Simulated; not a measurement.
Barrier of one jump, N in Na

Computed with an electronic-structure code, DFT PBE, scalar-relativistic, plane waves, PAW. Run with 420 eV cutoff, 4×4×2 k-mesh, Gaussian smearing of 0.10 eV, no spin polarisation.

Host crystal, relaxed:

```
Na
1.0
     3.75274    0.00000    0.00000
    -1.87637    3.24997    0.00000
     0.00000    0.00000   12.14262
Na
4
Direct
  0.00000 0.00000 0.00000
  0.33333 0.66667 0.25000
  0.00000 0.00000 0.50000
  0.66667 0.33333 0.75000
```

In a supercell of 16 host sites, interstitial N hops to an equivalent place, moving 3.16 Å between the relaxed ends. Climbing-image nudged elastic band at fixed cell with images 0 (start) to 6 (end), the path measured over all atoms, converged to 0.05 eV/Å; the order of the saddle wasn't checked, and the small cell leaves errors of about a tenth of an eV.

Supercell rows in host cell vectors: -2 0 0; 0 -2 0; 0 0 1. N was set at (0.312, 0.625, 0.635) of the host cell.

At the relaxed start N has 6 Na at 2.37 Å.

A cell with an odd number of electrons and no spin polarisation is a metal by construction and may be lower with spin.

(1) What barrier does the band give, and what surrounds the atom at the top?

Results:

(1) 1.12 eV at image 3, where N has 3 Na at 2.27 Å.

Cost: 1 run of about 39 core-minutes, on Arm Neoverse V1 (shared hosts).